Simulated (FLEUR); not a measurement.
# CrB2 (P6/mmm) in FLEUR: notebook

Runs on CrB2. Level: r2SCAN. Tasks: band structure, equation of state.

Everything below comes from runs of FLEUR MaX-R8.1 (later development tree). Logs are shortened: lines on timing, memory, paths and dates and some standing lists are left out, and cuts for length are marked.

## (1) The crystal as given

Symmetry: P6/mmm, No. 191, hexagonal system. Conventional cell: a = 2.970 Å, b = 2.970 Å, c = 3.070 Å, α = 90.00°, β = 90.00°, γ = 120.00°. Around Cr (site symmetry 6/mmm) lie 12 B at 2.30 Å. B (site symmetry -6m2) is surrounded by 3 B at 1.71 Å.

## (2) Band structure, r2SCAN, collinear spin, ferromagnetic start

Input file inp.xml:

```xml
<?xml version="1.0" encoding="UTF-8" standalone="no"?>
<fleurInput fleurInputVersion="0.39">
   <comment>
      CrB2                                                                                                
   </comment>
   <calculationSetup>
      <cutoffs Kmax="4.8" Gmax="14.9" GmaxXC="14.9" numbands="0"/>
      <scfLoop itmax="80" minDistance="0.0001" maxIterBroyd="30" imix="Anderson" alpha="0.05" precondParam="0.0" spinf="2.0" sdNocoIR="T"/>
      <coreElectrons ctail="F" frcor="F" kcrel="0" coretail_lmax="0"/>
      <xcFunctional name="LibXC" relativisticCorrections="F">
         <LibXCName exchange="mgga_x_r2scan" correlation="mgga_c_r2scan"/>
         <AuxGGA exchange="117" correlation="130"/>
      </xcFunctional>
      <magnetism jspins="2"/>
      <soc l_soc="F" theta="0.0" phi="0.0" spav="F"/>
      <expertModes spex="0" secvar="F"/>
      <geometryOptimization l_f="F" forcealpha="1.0" forcemix="BFGS" epsdisp="0.00001" epsforce="0.00001"/>
      <ldaU l_linMix="F" mixParam="0.05" spinf="1.0"/>
   </calculationSetup>
   <cell>
      <bzIntegration valenceElectrons="20.0" mode="hist" fermiSmearingEnergy="0.00183747">
         <kPointListSelection listName="default-1"/>
         <!-- k-points included here -->
         <xi:include xmlns:xi="http://www.w3.org/2001/XInclude" href="kpts.xml"> </xi:include>
[... 36 lines left out ...]
            <stateOccupation state="(2p3/2)" spinUp="0.333333" spinDown="0.333333"/>
         </electronConfig>
         <energyParameters s="2" p="2" d="3" f="4"/>
         <lo type="SCLO" l="0" n="2" eDeriv="2"/>
         <lo type="SCLO" l="1" n="2" eDeriv="2"/>
         <lo type="SCLO" l="2" n="3" eDeriv="2"/>
      </species>
   </atomSpecies>
   <atomGroups>
      <atomGroup species="Chromium (3.001">
         <relPos label="                   1">.0000000000 .0000000000 .0000000000</relPos>
         <force calculate="T" relaxXYZ="TTT"/>
      </atomGroup>
      <atomGroup species="Boron (B)">
         <relPos label="                   2">-1.000/3.000 1.000/3.000 1.000/2.000</relPos>
         <relPos label="                   3">1.000/3.000 -1.000/3.000 1.000/2.000</relPos>
         <force calculate="T" relaxXYZ="TTT"/>
      </atomGroup>
   </atomGroups>
   <output dos="F" band="F" slice="F">
      <checks vchk="F" cdinf="F"/>
      <bandDOS minEnergy="-.5*Htr" maxEnergy="0.5*Htr" sigma="0.015" storeEVData="T"/>
      <vacuumDOS vacdos="F" integ="F" star="F" nstars="0" locx1="0.0" locy1="0.0" locx2="0.0" locy2="0.0" nstm="0" tworkf="0.0"/>
      <unfoldingBand unfoldBand="F" supercellX="1" supercellY="1" supercellZ="1"/>
      <plotting iplot="0" polar="F">
         <plot TwoD="T" vec1="  1.0  0.0  0.0" vec2="  0.0  1.0  0.0" vec3="  0.0  0.0  1.0" zero="  0.0  0.0  0.0" file="plot"/>
      </plotting>
      <chargeDensitySlicing numkpt="0" minEigenval="0.0" maxEigenval="0.0" nnne="0" pallst="F"/>
      <specialOutput eonly="F"/>
      <moessbauerParams electricFieldGradient="T" isomerShift="T" coreHyperfine="T" valenceHyperfine="T"/>
      <magneticCircularDichroism mcd="F" energyLo="-10.0" energyUp="0.0"/>
   </output>
  <!-- We include the file relax.xml here to enable relaxations (see documentation) -->
  <xi:include xmlns:xi="http://www.w3.org/2001/XInclude" href="relax.xml"> <xi:fallback/> </xi:include>
</fleurInput>
```

Input file crystal.txt:

```
CrB2
&input cartesian=F /
2.9700000000  0.0000000000  0.0000000000
-1.4850000000  2.5720954492  0.0000000000
0.0000000000  0.0000000000  3.0700000000
1.8897261246
1.0 1.0 1.0

3
24 0.0000000000  0.0000000000  0.0000000000 : 3.001
5 0.6666666667  0.3333333333  0.5000000000
5 0.3333333333  0.6666666667  0.5000000000

&kpt div1=10 div2=10 div3=9 gamma=T /
```

Input file inp.xml (bands):

```
<?xml version="1.0" encoding="UTF-8" standalone="no"?>
<fleurInput fleurInputVersion="0.39">
   <comment>
      CrB2                                                                                                
   </comment>
   <calculationSetup>
      <cutoffs Kmax="4.8" Gmax="14.9" GmaxXC="14.9" numbands="0"/>
      <scfLoop itmax="80" minDistance="0.0001" maxIterBroyd="30" imix="Anderson" alpha="0.05" precondParam="0.0" spinf="2.0" sdNocoIR="T"/>
      <coreElectrons ctail="F" frcor="F" kcrel="0" coretail_lmax="0"/>
      <xcFunctional name="LibXC" relativisticCorrections="F">
         <LibXCName exchange="mgga_x_r2scan" correlation="mgga_c_r2scan"/>
         <AuxGGA exchange="117" correlation="130"/>
      </xcFunctional>
      <magnetism jspins="2"/>
      <soc l_soc="F" theta="0.0" phi="0.0" spav="F"/>
      <expertModes spex="0" secvar="F"/>
      <geometryOptimization l_f="F" forcealpha="1.0" forcemix="BFGS" epsdisp="0.00001" epsforce="0.00001"/>
      <ldaU l_linMix="F" mixParam="0.05" spinf="1.0"/>
   </calculationSetup>
   <cell>
      <bzIntegration valenceElectrons="20.0" mode="hist" fermiSmearingEnergy="0.00183747">
         <kPointListSelection listName="path-1"/>
         <!-- k-points included here -->
         <xi:include xmlns:xi="http://www.w3.org/2001/XInclude" href="kpts.xml"> </xi:include>
      </bzIntegration>
[... 36 lines left out ...]
         </electronConfig>
         <energyParameters s="2" p="2" d="3" f="4"/>
         <lo type="SCLO" l="0" n="2" eDeriv="2"/>
         <lo type="SCLO" l="1" n="2" eDeriv="2"/>
         <lo type="SCLO" l="2" n="3" eDeriv="2"/>
      </species>
   </atomSpecies>
   <atomGroups>
      <atomGroup species="Chromium (3.001">
         <relPos label="                   1">.0000000000 .0000000000 .0000000000</relPos>
         <force calculate="T" relaxXYZ="TTT"/>
      </atomGroup>
      <atomGroup species="Boron (B)">
         <relPos label="                   2">-1.000/3.000 1.000/3.000 1.000/2.000</relPos>
         <relPos label="                   3">1.000/3.000 -1.000/3.000 1.000/2.000</relPos>
         <force calculate="T" relaxXYZ="TTT"/>
      </atomGroup>
   </atomGroups>
   <output dos="F" band="T" slice="F">
      <checks vchk="F" cdinf="F"/>
      <bandDOS minEnergy="-.5*Htr" maxEnergy="0.5*Htr" sigma="0.015" storeEVData="T"/>
      <vacuumDOS vacdos="F" integ="F" star="F" nstars="0" locx1="0.0" locy1="0.0" locx2="0.0" locy2="0.0" nstm="0" tworkf="0.0"/>
      <unfoldingBand unfoldBand="F" supercellX="1" supercellY="1" supercellZ="1"/>
      <plotting iplot="0" polar="F">
         <plot TwoD="T" vec1="  1.0  0.0  0.0" vec2="  0.0  1.0  0.0" vec3="  0.0  0.0  1.0" zero="  0.0  0.0  0.0" file="plot"/>
      </plotting>
      <chargeDensitySlicing numkpt="0" minEigenval="0.0" maxEigenval="0.0" nnne="0" pallst="F"/>
      <specialOutput eonly="F"/>
      <moessbauerParams electricFieldGradient="T" isomerShift="T" coreHyperfine="T" valenceHyperfine="T"/>
      <magneticCircularDichroism mcd="F" energyLo="-10.0" energyUp="0.0"/>
   </output>
  <!-- We include the file relax.xml here to enable relaxations (see documentation) -->
  <xi:include xmlns:xi="http://www.w3.org/2001/XInclude" href="relax.xml"> <xi:fallback/> </xi:include>
</fleurInput>
```

Potentials or basis: all-electron, FLAPW.

Run with:

```
> inpgen -f crystal.txt -profile fastHighL
> # inp.xml edited to the form shown
> fleur_MPI
> fleur_MPI   # second run, on inp.xml (bands)
```

The log of the run:

```text
Welcome to FLEUR        (www.flapw.de)
      MaX-Release 8.1          (www.max-centre.eu)
 func_ids         498         497         498         497
 MetaGGA potential functional detected - V_tau will be computed
 Auxiliary Potential for radial basis: exchange=         117  correlation=         130
The functional 'Re-regularized SCAN exchange by Furness et al' is an exchange functional, it belongs to the 'MGGA' family and is defined in the reference(s):
[1] J. W. Furness, A. D. Kaplan, J. Ning, J. P. Perdew, and J. Sun.,  J. Phys. Chem. Lett. 11, 8208-8215 (2020)
[2] J. W. Furness, A. D. Kaplan, J. Ning, J. P. Perdew, and J. Sun.,  J. Phys. Chem. Lett. 11, 9248-9248 (2020)
The functional 'Re-regularized SCAN correlation by Furness et al' is a correlation functional, it belongs to the 'MGGA' family and is defined in the reference(s):
[1] J. W. Furness, A. D. Kaplan, J. Ning, J. P. Perdew, and J. Sun.,  J. Phys. Chem. Lett. 11, 8208-8215 (2020)
[2] J. W. Furness, A. D. Kaplan, J. Ning, J. P. Perdew, and J. Sun.,  J. Phys. Chem. Lett. 11, 9248-9248 (2020)
 Using same functional for VXC and EXC

 ========== k-point set info ==========
 Selected k-point list: default-1
 k-point list type: mesh
 10 x 10 x 9
 Number of k points: 70

 ------------Calculation Setup---------------------------
 Number of MPI-tasks      :            1
 Number of PE/node        :            1
 Number of OMP-threads    :            1
 Most efficient MPI parallelization for:
           1           2           5           7          10          14          35          70
 Additional eigenvalue parallelization possible
 Number of basis functions:          420
 Approximate size of matrices (H+S) per k-point:         0.003 GB
 --------------------------------------------------------
The functional 'Hammer, Hansen, and Norskov' is an exchange functional, it belongs to the 'GGA' family and is defined in the reference(s):
[1] B. Hammer, L. B. Hansen, and J. K. Nørskov.,  Phys. Rev. B 59, 7413 (1999)
The functional 'Perdew, Burke & Ernzerhof' is a correlation functional, it belongs to the 'GGA' family and is defined in the reference(s):
[1] J. P. Perdew, K. Burke, and M. Ernzerhof.,  Phys. Rev. Lett. 77, 3865 (1996)
[2] J. P. Perdew, K. Burke, and M. Ernzerhof.,  Phys. Rev. Lett. 78, 1396 (1997)
 Using same functional for VXC and EXC
 Using auxiliary GGA potential for the first iteration of MetaGGA calculation.
Nuclear radius smaller than smallest radial mesh point for atom type 2 -- skipping its core isomer shift
Nuclear radius smaller than smallest radial mesh point for atom type 2 -- skipping its isomer shift
 Reset of history
 Reset of history
 Iteration:     1   Distance:      54.53049848 me/bohr^3
The functional 'Hammer, Hansen, and Norskov' is an exchange functional, it belongs to the 'GGA' family and is defined in the reference(s):
[1] B. Hammer, L. B. Hansen, and J. K. Nørskov.,  Phys. Rev. B 59, 7413 (1999)
The functional 'Perdew, Burke & Ernzerhof' is a correlation functional, it belongs to the 'GGA' family and is defined in the reference(s):
[1] J. P. Perdew, K. Burke, and M. Ernzerhof.,  Phys. Rev. Lett. 77, 3865 (1996)
[2] J. P. Perdew, K. Burke, and M. Ernzerhof.,  Phys. Rev. Lett. 78, 1396 (1997)
 Using same functional for VXC and EXC
Nuclear radius smaller than smallest radial mesh point for atom type 2 -- skipping its core isomer shift
Nuclear radius smaller than smallest radial mesh point for atom type 2 -- skipping its isomer shift
 Iteration:     2   Distance:      39.32170280 me/bohr^3
The functional 'Hammer, Hansen, and Norskov' is an exchange functional, it belongs to the 'GGA' family and is defined in the reference(s):
[1] B. Hammer, L. B. Hansen, and J. K. Nørskov.,  Phys. Rev. B 59, 7413 (1999)
The functional 'Perdew, Burke & Ernzerhof' is a correlation functional, it belongs to the 'GGA' family and is defined in the reference(s):
[1] J. P. Perdew, K. Burke, and M. Ernzerhof.,  Phys. Rev. Lett. 77, 3865 (1996)
[2] J. P. Perdew, K. Burke, and M. Ernzerhof.,  Phys. Rev. Lett. 78, 1396 (1997)
 Using same functional for VXC and EXC
Nuclear radius smaller than smallest radial mesh point for atom type 2 -- skipping its core isomer shift
Nuclear radius smaller than smallest radial mesh point for atom type 2 -- skipping its isomer shift
 Iteration:     3   Distance:      32.08929822 me/bohr^3
The functional 'Hammer, Hansen, and Norskov' is an exchange functional, it belongs to the 'GGA' family and is defined in the reference(s):
[1] B. Hammer, L. B. Hansen, and J. K. Nørskov.,  Phys. Rev. B 59, 7413 (1999)
The functional 'Perdew, Burke & Ernzerhof' is a correlation functional, it belongs to the 'GGA' family and is defined in the reference(s):
[1] J. P. Perdew, K. Burke, and M. Ernzerhof.,  Phys. Rev. Lett. 77, 3865 (1996)
[2] J. P. Perdew, K. Burke, and M. Ernzerhof.,  Phys. Rev. Lett. 78, 1396 (1997)
 Using same functional for VXC and EXC
Nuclear radius smaller than smallest radial mesh point for atom type 2 -- skipping its core isomer shift
Nuclear radius smaller than smallest radial mesh point for atom type 2 -- skipping its isomer shift
 Iteration:     4   Distance:      18.08921118 me/bohr^3
The functional 'Hammer, Hansen, and Norskov' is an exchange functional, it belongs to the 'GGA' family and is defined in the reference(s):
[1] B. Hammer, L. B. Hansen, and J. K. Nørskov.,  Phys. Rev. B 59, 7413 (1999)
The functional 'Perdew, Burke & Ernzerhof' is a correlation functional, it belongs to the 'GGA' family and is defined in the reference(s):
[1] J. P. Perdew, K. Burke, and M. Ernzerhof.,  Phys. Rev. Lett. 77, 3865 (1996)
[2] J. P. Perdew, K. Burke, and M. Ernzerhof.,  Phys. Rev. Lett. 78, 1396 (1997)
 Using same functional for VXC and EXC
Nuclear radius smaller than smallest radial mesh point for atom type 2 -- skipping its core isomer shift
Nuclear radius smaller than smallest radial mesh point for atom type 2 -- skipping its isomer shift
 Iteration:     5   Distance:      15.54290991 me/bohr^3
The functional 'Hammer, Hansen, and Norskov' is an exchange functional, it belongs to the 'GGA' family and is defined in the reference(s):
[1] B. Hammer, L. B. Hansen, and J. K. Nørskov.,  Phys. Rev. B 59, 7413 (1999)
The functional 'Perdew, Burke & Ernzerhof' is a correlation functional, it belongs to the 'GGA' family and is defined in the reference(s):
[1] J. P. Perdew, K. Burke, and M. Ernzerhof.,  Phys. Rev. Lett. 77, 3865 (1996)
[2] J. P. Perdew, K. Burke, and M. Ernzerhof.,  Phys. Rev. Lett. 78, 1396 (1997)
[... 108 lines left out ...]
 Using same functional for VXC and EXC
Nuclear radius smaller than smallest radial mesh point for atom type 2 -- skipping its core isomer shift
Nuclear radius smaller than smallest radial mesh point for atom type 2 -- skipping its isomer shift
 Iteration:    18   Distance:       0.00184090 me/bohr^3
The functional 'Hammer, Hansen, and Norskov' is an exchange functional, it belongs to the 'GGA' family and is defined in the reference(s):
[1] B. Hammer, L. B. Hansen, and J. K. Nørskov.,  Phys. Rev. B 59, 7413 (1999)
The functional 'Perdew, Burke & Ernzerhof' is a correlation functional, it belongs to the 'GGA' family and is defined in the reference(s):
[1] J. P. Perdew, K. Burke, and M. Ernzerhof.,  Phys. Rev. Lett. 77, 3865 (1996)
[2] J. P. Perdew, K. Burke, and M. Ernzerhof.,  Phys. Rev. Lett. 78, 1396 (1997)
 Using same functional for VXC and EXC
Nuclear radius smaller than smallest radial mesh point for atom type 2 -- skipping its core isomer shift
Nuclear radius smaller than smallest radial mesh point for atom type 2 -- skipping its isomer shift
 Iteration:    19   Distance:       0.00051908 me/bohr^3
The functional 'Hammer, Hansen, and Norskov' is an exchange functional, it belongs to the 'GGA' family and is defined in the reference(s):
[1] B. Hammer, L. B. Hansen, and J. K. Nørskov.,  Phys. Rev. B 59, 7413 (1999)
The functional 'Perdew, Burke & Ernzerhof' is a correlation functional, it belongs to the 'GGA' family and is defined in the reference(s):
[1] J. P. Perdew, K. Burke, and M. Ernzerhof.,  Phys. Rev. Lett. 77, 3865 (1996)
[2] J. P. Perdew, K. Burke, and M. Ernzerhof.,  Phys. Rev. Lett. 78, 1396 (1997)
 Using same functional for VXC and EXC
Nuclear radius smaller than smallest radial mesh point for atom type 2 -- skipping its core isomer shift
Nuclear radius smaller than smallest radial mesh point for atom type 2 -- skipping its isomer shift
 Iteration:    20   Distance:       0.00031093 me/bohr^3
The functional 'Hammer, Hansen, and Norskov' is an exchange functional, it belongs to the 'GGA' family and is defined in the reference(s):
[1] B. Hammer, L. B. Hansen, and J. K. Nørskov.,  Phys. Rev. B 59, 7413 (1999)
The functional 'Perdew, Burke & Ernzerhof' is a correlation functional, it belongs to the 'GGA' family and is defined in the reference(s):
[1] J. P. Perdew, K. Burke, and M. Ernzerhof.,  Phys. Rev. Lett. 77, 3865 (1996)
[2] J. P. Perdew, K. Burke, and M. Ernzerhof.,  Phys. Rev. Lett. 78, 1396 (1997)
 Using same functional for VXC and EXC
Nuclear radius smaller than smallest radial mesh point for atom type 2 -- skipping its core isomer shift
Nuclear radius smaller than smallest radial mesh point for atom type 2 -- skipping its isomer shift
 Iteration:    21   Distance:       0.00005551 me/bohr^3

 ********************************************************************
 Run finished successfully
 Stop message:
   all done
 ********************************************************************
```

Run time: 2.8 min. Hardware: 1 thread of Arm Neoverse V2, shared host; peak memory 0.16 GiB.

What came out:

* Free energy: -29954.8101 eV
* Band gap along the path: none (metal or under the smearing width)
* Net moment: 2.02 μB per cell
* Site moments: Cr +2.16; B -0.05 μB
* Valence electrons inside the program's atomic spheres: Cr 13.53; B 1.40 (radii Cr 2.53, B 1.5 bohr)

Levels at the corners of the path, in eV from the Fermi level:
Spin up:
| point | band 8 | band 9 | band 10 | band 11 | band 12 | band 13 | band 14 | band 15 |
| --- | --- | --- | --- | --- | --- | --- | --- | --- |
| Γ | -3.99 | -2.66 | -0.42 | -0.42 | 2.22 | 2.22 | 5.68 | 5.68 |
| M | -4.10 | -4.00 | -0.81 | -0.35 | 0.00 | 3.92 | 6.19 | 7.59 |
| K | -2.93 | -2.93 | -1.07 | -0.88 | -0.88 | 6.15 | 6.15 | 9.91 |
| Γ | -3.99 | -2.66 | -0.42 | -0.42 | 2.22 | 2.22 | 5.68 | 5.68 |
| A | -2.03 | -1.99 | -1.99 | -1.25 | -0.62 | -0.62 | 7.48 | 9.95 |
| L | -5.22 | -4.40 | -0.91 | -0.23 | 2.36 | 2.81 | 3.33 | 5.82 |
| H | -4.54 | -4.54 | -0.97 | 1.87 | 1.87 | 2.16 | 2.16 | 5.66 |
| A | -2.03 | -1.99 | -1.99 | -1.25 | -0.62 | -0.62 | 7.48 | 9.95 |
| L | -5.22 | -4.40 | -0.91 | -0.23 | 2.36 | 2.81 | 3.33 | 5.82 |
| M | -4.10 | -4.00 | -0.81 | -0.35 | 0.00 | 3.92 | 6.19 | 7.59 |
| K | -2.93 | -2.93 | -1.07 | -0.88 | -0.88 | 6.15 | 6.15 | 9.91 |
| H | -4.54 | -4.54 | -0.97 | 1.87 | 1.87 | 2.16 | 2.16 | 5.66 |
Spin down:
```csv
point,band 6,band 7,band 8,band 9,band 10,band 11,band 12,band 13
Γ,-2.96,-2.96,-2.77,-1.65,1.52,1.52,3.95,3.95
M,-10.68,-4.05,-3.30,-2.07,1.05,2.63,3.34,3.78
K,-9.74,-8.40,-1.90,-1.90,1.53,1.53,2.28,6.86
Γ,-2.96,-2.96,-2.77,-1.65,1.52,1.52,3.95,3.95
A,-9.11,-0.75,-0.75,-0.58,-0.58,0.62,0.62,2.42
L,-8.76,-5.26,-4.52,-4.23,2.82,3.04,4.12,4.27
H,-9.45,-6.86,-4.01,-4.01,3.02,3.87,3.87,4.23
A,-9.11,-0.75,-0.75,-0.58,-0.58,0.62,0.62,2.42
L,-8.76,-5.26,-4.52,-4.23,2.82,3.04,4.12,4.27
M,-10.68,-4.05,-3.30,-2.07,1.05,2.63,3.34,3.78
K,-9.74,-8.40,-1.90,-1.90,1.53,1.53,2.28,6.86
H,-9.45,-6.86,-4.01,-4.01,3.02,3.87,3.87,4.23
```

Core levels (eV from the Fermi level):
```tsv
atom	levels
1 Cr	1s1/2 -5878.2, 2s1/2 -665.7, 2p1/2 -564.6, 2p3/2 -556.0
2 B	1s1/2 -173.7
3 B	1s1/2 -173.7
```

Caveat: the meta-GGA is that of a development version, with a GGA for the radial functions and cores and without core tails; a cell with one magnetic atom can't hold antiferromagnetic order, which such compounds often take.

(Continued in part 2 of 2.)
